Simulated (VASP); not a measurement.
# MgAu (Pm-3m) in VASP: further runs, part 5 of 7

VASP 6.6.1. Earlier steps stand in the parts before.

## 65. Equation of state, LDA, 17.83 Å³/atom

Input file INCAR:

```
SYSTEM = MgAu
PREC = Accurate
ENCUT = 460
EDIFF = 1E-6
ISMEAR = 0
SIGMA = 0.15
LREAL = .False.
LASPH = .False.
NELM = 100
ALGO = Normal
ISIF = 2
LWAVE = .False.
LCHARG = .False.
ADDGRID = .False.
```

Input file KPOINTS:

```
Automatic mesh
0
Gamma
  13 13 13
  0 0 0
```

Input file POSCAR:

```
MgAu
1.0
    3.2912694254      0.0000000000      0.0000000000
    0.0000000000      3.2912694254      0.0000000000
    0.0000000000      0.0000000000      3.2912694254
Au Mg
1 1
Direct
    0.0000000000      0.0000000000      0.0000000000
    0.5000000000      0.5000000000      0.5000000000
```

Launch:

```bash
> cat potpaw_LDA.64/Au/POTCAR potpaw_LDA.64/Mg/POTCAR > POTCAR
> mpirun -np 1 vasp_std > vasp.out
```

Wall time 6.1 s (1 thread of Intel Xeon Platinum 8488C (Sapphire Rapids), shared host); peak memory 0.15 GiB.

The run converged, but some of its settings lie outside the range that counts as converged, so its numbers aren't taken as properties of the crystal.

Results:

| Item | Value |
| --- | --- |
| Free energy | -7.5692 eV |
| Pressure | -6.1 GPa |
| Band gap on the k mesh | none (metal or under the smearing width) |

## 66. Equation of state, LDA, 16.79 Å³/atom

Input file INCAR:

```
SYSTEM = MgAu
PREC = Normal
ENCUT = 460
EDIFF = 1E-4
ISMEAR = 0
SIGMA = 0.15
LREAL = Auto
LASPH = .True.
NELM = 100
ALGO = Normal
ISIF = 2
LWAVE = .False.
LCHARG = .False.
ADDGRID = .False.
```

KPOINTS is that of step 65.

Input file POSCAR:

```
MgAu
1.0
    3.2260785573      0.0000000000      0.0000000000
    0.0000000000      3.2260785573      0.0000000000
    0.0000000000      0.0000000000      3.2260785573
Au Mg
1 1
Direct
    0.0000000000      0.0000000000      0.0000000000
    0.5000000000      0.5000000000      0.5000000000
```

Potentials or basis: VASP PAW LDA potentials, release 64 (Au, Mg).

Launch:

```bash
> cat potpaw_LDA.64/Au/POTCAR potpaw_LDA.64/Mg/POTCAR > POTCAR
> mpirun -np 1 vasp_std > vasp.out
```

Run time: 6.3 s. Hardware: 1 thread of Intel Xeon Platinum 8488C (Sapphire Rapids), shared host; peak memory 0.12 GiB.

These settings aren't checked as converged: the numbers below hold their error.

What came out:

- Free energy: -7.6173 eV
- Pressure: -1.1 GPa
- Band gap on the k mesh: none (metal or under the smearing width)

## 67. Equation of state, LDA, 17.83 Å³/atom

INCAR is that of step 66.

KPOINTS is that of step 66.

Input file POSCAR:

```
MgAu
1.0
    3.2912694254      0.0000000000      0.0000000000
    0.0000000000      3.2912694254      0.0000000000
    0.0000000000      0.0000000000      3.2912694254
Au Mg
1 1
Direct
    0.0000000000      0.0000000000      0.0000000000
    0.5000000000      0.5000000000      0.5000000000
```

Launch:

```bash
> cat potpaw_LDA.64/Au/POTCAR potpaw_LDA.64/Mg/POTCAR > POTCAR
> mpirun -np 1 vasp_std > vasp.out
```

It took 6.3 s on 1 thread of Intel Xeon Platinum 8488C (Sapphire Rapids), shared host; peak memory 0.12 GiB.

These settings aren't checked as converged: the numbers below hold their error.

Results:

```yaml
Free_energy: -7.5695 eV
Pressure: -6.3 GPa
Band_gap_on_the_k_mesh: none (metal or under the smearing width)
```

## 68. Equation of state, LDA, 16.79 Å³/atom

Input file INCAR:

```
SYSTEM = MgAu
PREC = Accurate
ENCUT = 650
EDIFF = 1E-6
ISMEAR = 0
SIGMA = 0.15
LREAL = .False.
LASPH = .True.
NELM = 100
ALGO = Normal
ISIF = 2
LWAVE = .False.
LCHARG = .False.
ADDGRID = .False.
```

Input file KPOINTS:

```
Automatic mesh
0
Gamma
  11 11 11
  0 0 0
```

Input file POSCAR:

```
MgAu
1.0
    3.2260785573      0.0000000000      0.0000000000
    0.0000000000      3.2260785573      0.0000000000
    0.0000000000      0.0000000000      3.2260785573
Au Mg
1 1
Direct
    0.0000000000      0.0000000000      0.0000000000
    0.5000000000      0.5000000000      0.5000000000
```

Launch:

```bash
> cat potpaw_LDA.64/Au/POTCAR potpaw_LDA.64/Mg/POTCAR > POTCAR
> mpirun -np 1 vasp_std > vasp.out
```

Wall time 8.6 s (1 thread of Intel Xeon Platinum 8488C (Sapphire Rapids), shared host); peak memory 0.16 GiB.

These settings aren't checked as converged: the numbers below hold their error.

Results:

```yaml
Free_energy: -7.6177 eV
Pressure: -0.9 GPa
Band_gap_on_the_k_mesh: none (metal or under the smearing width)
```

## 69. Equation of state, LDA, 17.83 Å³/atom

INCAR is that of step 68.

KPOINTS is that of step 68.

Input file POSCAR:

```
MgAu
1.0
    3.2912694254      0.0000000000      0.0000000000
    0.0000000000      3.2912694254      0.0000000000
    0.0000000000      0.0000000000      3.2912694254
Au Mg
1 1
Direct
    0.0000000000      0.0000000000      0.0000000000
    0.5000000000      0.5000000000      0.5000000000
```

Potentials or basis: VASP PAW LDA potentials, release 64 (Au, Mg).

Launch:

```bash
> cat potpaw_LDA.64/Au/POTCAR potpaw_LDA.64/Mg/POTCAR > POTCAR
> mpirun -np 1 vasp_std > vasp.out
```

Wall time 9.1 s (1 thread of Intel Xeon Platinum 8488C (Sapphire Rapids), shared host); peak memory 0.17 GiB.

These settings aren't checked as converged: the numbers below hold their error.

Results:

```yaml
Free_energy: -7.5707 eV
Pressure: -6.0 GPa
Band_gap_on_the_k_mesh: none (metal or under the smearing width)
```

## 70. Equation of state, LDA, 16.79 Å³/atom

Changes to INCAR since step 69:

```diff
@@ -2,3 +2,3 @@
 PREC = Accurate
-ENCUT = 650
+ENCUT = 520
 EDIFF = 1E-6
```

Input file KPOINTS:

```
Automatic mesh
0
Gamma
  13 13 13
  0 0 0
```

Input file POSCAR:

```
MgAu
1.0
    3.2260785573      0.0000000000      0.0000000000
    0.0000000000      3.2260785573      0.0000000000
    0.0000000000      0.0000000000      3.2260785573
Au Mg
1 1
Direct
    0.0000000000      0.0000000000      0.0000000000
    0.5000000000      0.5000000000      0.5000000000
```

Launch:

```bash
> cat potpaw_LDA.64/Au/POTCAR potpaw_LDA.64/Mg/POTCAR > POTCAR
> mpirun -np 1 vasp_std > vasp.out
```

Wall time 6.8 s (1 thread of Intel Xeon Platinum 8488C (Sapphire Rapids), shared host); peak memory 0.16 GiB.

The run converged, but some of its settings lie outside the range that counts as converged, so its numbers aren't taken as properties of the crystal.

What came out:

| Quantity | Value |
| --- | --- |
| Free energy | -7.6173 eV |
| Pressure | -1.1 GPa |
| Band gap on the k mesh | none (metal or under the smearing width) |

## 71. Equation of state, LDA, 17.83 Å³/atom

INCAR is that of step 70.

KPOINTS is that of step 70.

Input file POSCAR:

```
MgAu
1.0
    3.2912694254      0.0000000000      0.0000000000
    0.0000000000      3.2912694254      0.0000000000
    0.0000000000      0.0000000000      3.2912694254
Au Mg
1 1
Direct
    0.0000000000      0.0000000000      0.0000000000
    0.5000000000      0.5000000000      0.5000000000
```

Launch:

```bash
> cat potpaw_LDA.64/Au/POTCAR potpaw_LDA.64/Mg/POTCAR > POTCAR
> mpirun -np 1 vasp_std > vasp.out
```

It took 7 s on 1 thread of Intel Xeon Platinum 8488C (Sapphire Rapids), shared host; peak memory 0.15 GiB.

These settings aren't checked as converged: the numbers below hold their error.

What came out:

```yaml
Free_energy: -7.5689 eV
Pressure: -6.2 GPa
Band_gap_on_the_k_mesh: none (metal or under the smearing width)
```

## 72. Equation of state, LDA, 16.79 Å³/atom

Changes to INCAR since step 71:

```diff
@@ -5,3 +5,3 @@
 ISMEAR = 0
-SIGMA = 0.15
+SIGMA = 0.1
 LREAL = .False.
```

KPOINTS is that of step 71.

Input file POSCAR:

```
MgAu
1.0
    3.2260785573      0.0000000000      0.0000000000
    0.0000000000      3.2260785573      0.0000000000
    0.0000000000      0.0000000000      3.2260785573
Au Mg
1 1
Direct
    0.0000000000      0.0000000000      0.0000000000
    0.5000000000      0.5000000000      0.5000000000
```

Potentials or basis: VASP PAW LDA potentials, release 64 (Au, Mg).

Launch:

```bash
> cat potpaw_LDA.64/Au/POTCAR potpaw_LDA.64/Mg/POTCAR > POTCAR
> mpirun -np 1 vasp_std > vasp.out
```

Wall time 7.6 s (1 thread of Intel Xeon Platinum 8488C (Sapphire Rapids), shared host); peak memory 0.15 GiB.

These settings aren't checked as converged: the numbers below hold their error.

What came out:

```yaml
Free_energy: -7.6153 eV
Pressure: -1.1 GPa
Band_gap_on_the_k_mesh: none (metal or under the smearing width)
```

## 73. Equation of state, LDA, 17.83 Å³/atom

INCAR is that of step 72.

KPOINTS is that of step 72.

Input file POSCAR:

```
MgAu
1.0
    3.2912694254      0.0000000000      0.0000000000
    0.0000000000      3.2912694254      0.0000000000
    0.0000000000      0.0000000000      3.2912694254
Au Mg
1 1
Direct
    0.0000000000      0.0000000000      0.0000000000
    0.5000000000      0.5000000000      0.5000000000
```

Launch:

```bash
> cat potpaw_LDA.64/Au/POTCAR potpaw_LDA.64/Mg/POTCAR > POTCAR
> mpirun -np 1 vasp_std > vasp.out
```

Run time: 6.9 s. Hardware: 1 thread of Intel Xeon Platinum 8488C (Sapphire Rapids), shared host; peak memory 0.15 GiB.

The run converged, but some of its settings lie outside the range that counts as converged, so its numbers aren't taken as properties of the crystal.

What came out:

- Free energy: -7.5666 eV
- Pressure: -6.2 GPa
- Band gap on the k mesh: none (metal or under the smearing width)

## 74. Equation of state, LDA, 16.79 Å³/atom

Changes to INCAR since step 73:

```diff
@@ -2,6 +2,6 @@
 PREC = Accurate
-ENCUT = 520
+ENCUT = 400
 EDIFF = 1E-6
 ISMEAR = 0
-SIGMA = 0.1
+SIGMA = 0.15
 LREAL = .False.
```

Input file KPOINTS:

```
Automatic mesh
0
Gamma
  15 15 15
  0 0 0
```

Input file POSCAR:

```
MgAu
1.0
    3.2260785573      0.0000000000      0.0000000000
    0.0000000000      3.2260785573      0.0000000000
    0.0000000000      0.0000000000      3.2260785573
Au Mg
1 1
Direct
    0.0000000000      0.0000000000      0.0000000000
    0.5000000000      0.5000000000      0.5000000000
```

Launch:

```bash
> cat potpaw_LDA.64/Au/POTCAR potpaw_LDA.64/Mg/POTCAR > POTCAR
> mpirun -np 1 vasp_std > vasp.out
```

It took 8.3 s on 1 thread of Intel Xeon Platinum 8488C (Sapphire Rapids), shared host; peak memory 0.15 GiB.

The run converged, but some of its settings lie outside the range that counts as converged, so its numbers aren't taken as properties of the crystal.

What came out:

| Item | Value |
| --- | --- |
| Free energy | -7.6216 eV |
| Pressure | -1.0 GPa |
| Band gap on the k mesh | none (metal or under the smearing width) |

## 75. Equation of state, LDA, 17.83 Å³/atom

INCAR is that of step 74.

KPOINTS is that of step 74.

Input file POSCAR:

```
MgAu
1.0
    3.2912694254      0.0000000000      0.0000000000
    0.0000000000      3.2912694254      0.0000000000
    0.0000000000      0.0000000000      3.2912694254
Au Mg
1 1
Direct
    0.0000000000      0.0000000000      0.0000000000
    0.5000000000      0.5000000000      0.5000000000
```

Potentials or basis: VASP PAW LDA potentials, release 64 (Au, Mg).

Launch:

```bash
> cat potpaw_LDA.64/Au/POTCAR potpaw_LDA.64/Mg/POTCAR > POTCAR
> mpirun -np 1 vasp_std > vasp.out
```

It took 8.3 s on 1 thread of Intel Xeon Platinum 8488C (Sapphire Rapids), shared host; peak memory 0.16 GiB.

These settings aren't checked as converged: the numbers below hold their error.

What came out:

| Property | Result |
| --- | --- |
| Free energy | -7.5738 eV |
| Pressure | -6.1 GPa |
| Band gap on the k mesh | none (metal or under the smearing width) |

## 76. Equation of state, LDA, 16.79 Å³/atom

Changes to INCAR since step 75:

```diff
@@ -2,3 +2,3 @@
 PREC = Accurate
-ENCUT = 400
+ENCUT = 460
 EDIFF = 1E-6
```

KPOINTS is that of step 75.

Input file POSCAR:

```
MgAu
1.0
    3.2260785573      0.0000000000      0.0000000000
    0.0000000000      3.2260785573      0.0000000000
    0.0000000000      0.0000000000      3.2260785573
Au Mg
1 1
Direct
    0.0000000000      0.0000000000      0.0000000000
    0.5000000000      0.5000000000      0.5000000000
```

Launch:

```bash
> cat potpaw_LDA.64/Au/POTCAR potpaw_LDA.64/Mg/POTCAR > POTCAR
> mpirun -np 1 vasp_std > vasp.out
```

Run time: 8.6 s. Hardware: 1 thread of Intel Xeon Platinum 8488C (Sapphire Rapids), shared host; peak memory 0.16 GiB.

These settings aren't checked as converged: the numbers below hold their error.

Results:

- Free energy: -7.6216 eV
- Pressure: -1.0 GPa
- Band gap on the k mesh: none (metal or under the smearing width)

## 77. Equation of state, LDA, 17.83 Å³/atom

INCAR is that of step 76.

KPOINTS is that of step 76.

Input file POSCAR:

```
MgAu
1.0
    3.2912694254      0.0000000000      0.0000000000
    0.0000000000      3.2912694254      0.0000000000
    0.0000000000      0.0000000000      3.2912694254
Au Mg
1 1
Direct
    0.0000000000      0.0000000000      0.0000000000
    0.5000000000      0.5000000000      0.5000000000
```

Launch:

```bash
> cat potpaw_LDA.64/Au/POTCAR potpaw_LDA.64/Mg/POTCAR > POTCAR
> mpirun -np 1 vasp_std > vasp.out
```

It took 8.8 s on 1 thread of Intel Xeon Platinum 8488C (Sapphire Rapids), shared host; peak memory 0.16 GiB.

These settings aren't checked as converged: the numbers below hold their error.

Results:

```yaml
Free_energy: -7.5738 eV
Pressure: -6.1 GPa
Band_gap_on_the_k_mesh: none (metal or under the smearing width)
```

## 78. Equation of state, LDA, 16.79 Å³/atom

Changes to INCAR since step 77:

```diff
@@ -5,3 +5,3 @@
 ISMEAR = 0
-SIGMA = 0.15
+SIGMA = 0.4
 LREAL = .False.
```

KPOINTS is that of step 77.

Input file POSCAR:

```
MgAu
1.0
    3.2260785573      0.0000000000      0.0000000000
    0.0000000000      3.2260785573      0.0000000000
    0.0000000000      0.0000000000      3.2260785573
Au Mg
1 1
Direct
    0.0000000000      0.0000000000      0.0000000000
    0.5000000000      0.5000000000      0.5000000000
```

Potentials or basis: VASP PAW LDA potentials, release 64 (Au, Mg).

Launch:

```bash
> cat potpaw_LDA.64/Au/POTCAR potpaw_LDA.64/Mg/POTCAR > POTCAR
> mpirun -np 1 vasp_std > vasp.out
```

Wall time 8.6 s (1 thread of Intel Xeon Platinum 8488C (Sapphire Rapids), shared host); peak memory 0.16 GiB.

The run converged, but some of its settings lie outside the range that counts as converged, so its numbers aren't taken as properties of the crystal.

What came out:

* Free energy: -7.6396 eV
* Pressure: -0.9 GPa
* Band gap on the k mesh: none (metal or under the smearing width)

## 79. Equation of state, LDA, 17.83 Å³/atom

INCAR is that of step 78.

KPOINTS is that of step 78.

Input file POSCAR:

```
MgAu
1.0
    3.2912694254      0.0000000000      0.0000000000
    0.0000000000      3.2912694254      0.0000000000
    0.0000000000      0.0000000000      3.2912694254
Au Mg
1 1
Direct
    0.0000000000      0.0000000000      0.0000000000
    0.5000000000      0.5000000000      0.5000000000
```

Launch:

```bash
> cat potpaw_LDA.64/Au/POTCAR potpaw_LDA.64/Mg/POTCAR > POTCAR
> mpirun -np 1 vasp_std > vasp.out
```

Run time: 8.7 s. Hardware: 1 thread of Intel Xeon Platinum 8488C (Sapphire Rapids), shared host; peak memory 0.16 GiB.

The run converged, but some of its settings lie outside the range that counts as converged, so its numbers aren't taken as properties of the crystal.

What came out:

```yaml
Free_energy: -7.5929 eV
Pressure: -6.0 GPa
Band_gap_on_the_k_mesh: none (metal or under the smearing width)
```

## 80. Equation of state, LDA, 16.79 Å³/atom

Changes to INCAR since step 79:

```diff
@@ -5,3 +5,3 @@
 ISMEAR = 0
-SIGMA = 0.4
+SIGMA = 0.2
 LREAL = .False.
```

KPOINTS is that of step 79.

Input file POSCAR:

```
MgAu
1.0
    3.2260785573      0.0000000000      0.0000000000
    0.0000000000      3.2260785573      0.0000000000
    0.0000000000      0.0000000000      3.2260785573
Au Mg
1 1
Direct
    0.0000000000      0.0000000000      0.0000000000
    0.5000000000      0.5000000000      0.5000000000
```

Launch:

```bash
> cat potpaw_LDA.64/Au/POTCAR potpaw_LDA.64/Mg/POTCAR > POTCAR
> mpirun -np 1 vasp_std > vasp.out
```

It took 8.5 s on 1 thread of Intel Xeon Platinum 8488C (Sapphire Rapids), shared host; peak memory 0.16 GiB.

The run converged, but some of its settings lie outside the range that counts as converged, so its numbers aren't taken as properties of the crystal.

Results:

```yaml
Free_energy: -7.6238 eV
Pressure: -1.0 GPa
Band_gap_on_the_k_mesh: none (metal or under the smearing width)
```

## 81. Equation of state, LDA, 17.83 Å³/atom

INCAR is that of step 80.

KPOINTS is that of step 80.

Input file POSCAR:

```
MgAu
1.0
    3.2912694254      0.0000000000      0.0000000000
    0.0000000000      3.2912694254      0.0000000000
    0.0000000000      0.0000000000      3.2912694254
Au Mg
1 1
Direct
    0.0000000000      0.0000000000      0.0000000000
    0.5000000000      0.5000000000      0.5000000000
```

Potentials or basis: VASP PAW LDA potentials, release 64 (Au, Mg).

Launch:

```bash
> cat potpaw_LDA.64/Au/POTCAR potpaw_LDA.64/Mg/POTCAR > POTCAR
> mpirun -np 1 vasp_std > vasp.out
```

Wall time 8.9 s (1 thread of Intel Xeon Platinum 8488C (Sapphire Rapids), shared host); peak memory 0.16 GiB.

These settings aren't checked as converged: the numbers below hold their error.

What came out:

| Property | Result |
| --- | --- |
| Free energy | -7.5762 eV |
| Pressure | -6.1 GPa |
| Band gap on the k mesh | none (metal or under the smearing width) |

## 82. Equation of state, LDA, 16.79 Å³/atom

Changes to INCAR since step 81:

```diff
@@ -5,3 +5,3 @@
 ISMEAR = 0
-SIGMA = 0.2
+SIGMA = 0.1
 LREAL = .False.
```

KPOINTS is that of step 81.

Input file POSCAR:

```
MgAu
1.0
    3.2260785573      0.0000000000      0.0000000000
    0.0000000000      3.2260785573      0.0000000000
    0.0000000000      0.0000000000      3.2260785573
Au Mg
1 1
Direct
    0.0000000000      0.0000000000      0.0000000000
    0.5000000000      0.5000000000      0.5000000000
```

Launch:

```bash
> cat potpaw_LDA.64/Au/POTCAR potpaw_LDA.64/Mg/POTCAR > POTCAR
> mpirun -np 1 vasp_std > vasp.out
```

Wall time 9.5 s (1 thread of Intel Xeon Platinum 8488C (Sapphire Rapids), shared host); peak memory 0.16 GiB.

These settings aren't checked as converged: the numbers below hold their error.

What came out:

```yaml
Free_energy: -7.6201 eV
Pressure: -1.0 GPa
Band_gap_on_the_k_mesh: none (metal or under the smearing width)
```

## 83. Equation of state, LDA, 17.83 Å³/atom

INCAR is that of step 82.

KPOINTS is that of step 82.

Input file POSCAR:

```
MgAu
1.0
    3.2912694254      0.0000000000      0.0000000000
    0.0000000000      3.2912694254      0.0000000000
    0.0000000000      0.0000000000      3.2912694254
Au Mg
1 1
Direct
    0.0000000000      0.0000000000      0.0000000000
    0.5000000000      0.5000000000      0.5000000000
```

Launch:

```bash
> cat potpaw_LDA.64/Au/POTCAR potpaw_LDA.64/Mg/POTCAR > POTCAR
> mpirun -np 1 vasp_std > vasp.out
```

Wall time 8.8 s (1 thread of Intel Xeon Platinum 8488C (Sapphire Rapids), shared host); peak memory 0.16 GiB.

These settings aren't checked as converged: the numbers below hold their error.

What came out:

```
Free energy            : -7.5720 eV
Pressure               : -6.1 GPa
Band gap on the k mesh : none (metal or under the smearing width)
```

## 84. Equation of state, LDA, 16.79 Å³/atom

Changes to INCAR since step 83:

```diff
@@ -5,3 +5,3 @@
 ISMEAR = 0
-SIGMA = 0.1
+SIGMA = 0.05
 LREAL = .False.
```

KPOINTS is that of step 83.

Input file POSCAR:

```
MgAu
1.0
    3.2260785573      0.0000000000      0.0000000000
    0.0000000000      3.2260785573      0.0000000000
    0.0000000000      0.0000000000      3.2260785573
Au Mg
1 1
Direct
    0.0000000000      0.0000000000      0.0000000000
    0.5000000000      0.5000000000      0.5000000000
```

Potentials or basis: VASP PAW LDA potentials, release 64 (Au, Mg).

Launch:

```bash
> cat potpaw_LDA.64/Au/POTCAR potpaw_LDA.64/Mg/POTCAR > POTCAR
> mpirun -np 1 vasp_std > vasp.out
```

Wall time 8.5 s (1 thread of Intel Xeon Platinum 8488C (Sapphire Rapids), shared host); peak memory 0.16 GiB.

The run converged, but some of its settings lie outside the range that counts as converged, so its numbers aren't taken as properties of the crystal.

Results:

```yaml
Free_energy: -7.6191 eV
Pressure: -1.0 GPa
Band_gap_on_the_k_mesh: none (metal or under the smearing width)
```

[end of part 5 of 7]
